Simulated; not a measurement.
The system is Ta2O5.

```
Ta O
1.0
    -2.65173    2.65173    4.79352
     2.65173   -2.65173    4.79352
     2.65173    2.65173   -4.79352
Ta O
2 5
Direct
  0.80191 0.80191 0.00000
  0.19809 0.19809 0.00000
  0.50000 0.50000 0.50000
  0.00000 0.00000 0.50000
  0.00000 0.50000 0.00000
  0.50000 0.00000 0.00000
  0.00000 0.00000 0.00000
```

The cell comes from a database or a generator and needn't be the stable form of this composition.

* Program: an electronic-structure code
* Task: relaxation of cell and atoms
* Functional: r2SCAN
* Dispersion: rVV10
* Potentials or basis: built-in PAW
* Cutoff: 500 eV (not typed: the program's choice for these potentials)
* k mesh: 7 × 7 × 7
* Occupations: fermi-dirac, width 0.05 eV
* Spin: no spin polarisation

At the start: volume 19.26 Å³/atom.

Task: Where does the relaxation end?

Result: It ends after 5 steps and the volume is 18.71 Å³/atom (-2.9 %); space group I4/mmm (No. 139, to 0.05 Å).

The path:
| step | energy change (eV) | largest force (eV/Å) | volume (Å³) |
| --- | --- | --- | --- |
| 1 | 0.0000 | 0.0467 | 134.83 |
| 2 | -0.0635 | 0.0903 | 130.45 |
| 3 | -0.0644 | 0.0146 | 130.96 |
| 4 | -0.0645 | 0.0032 | 130.96 |
| 5 | -0.0630 | 0.0034 | 130.96 |

Final structure:
```xyz
7
Lattice="-2.6217 2.6217 4.7631 2.6217 -2.6217 4.7631 2.6217 2.6217 -4.7631" Properties=species:S:1:pos:R:3 pbc="T T T"
Ta    0.0000    0.0000    7.6454
Ta    0.0000    0.0000    1.8808
O     1.3109    1.3109    2.3816
O     1.3109    1.3109   -2.3816
O     1.3109   -1.3109    2.3816
O    -1.3109    1.3109    2.3816
O     0.0000    0.0000    0.0000
```

Caveat: the plane-wave basis is chosen anew once the cell has moved, so the energies of steps on either side of that aren't comparable; the PAW data sets come from PBE, with cores solved anew for the run's functional, which leaves a small shift of forces and pressure.

Run time: the run behind this (7 atoms in its input) took 49 s (wall time) on 4 threads of Arm Neoverse V1, with a peak memory of 1.1 GiB. The command was `dft run input.yaml --threads 4 --pin off --max-ram 11264MiB --backend cpu --events-out ev --progress --plain --runs-dir out`. The host was shared with other jobs. The program was a development build.
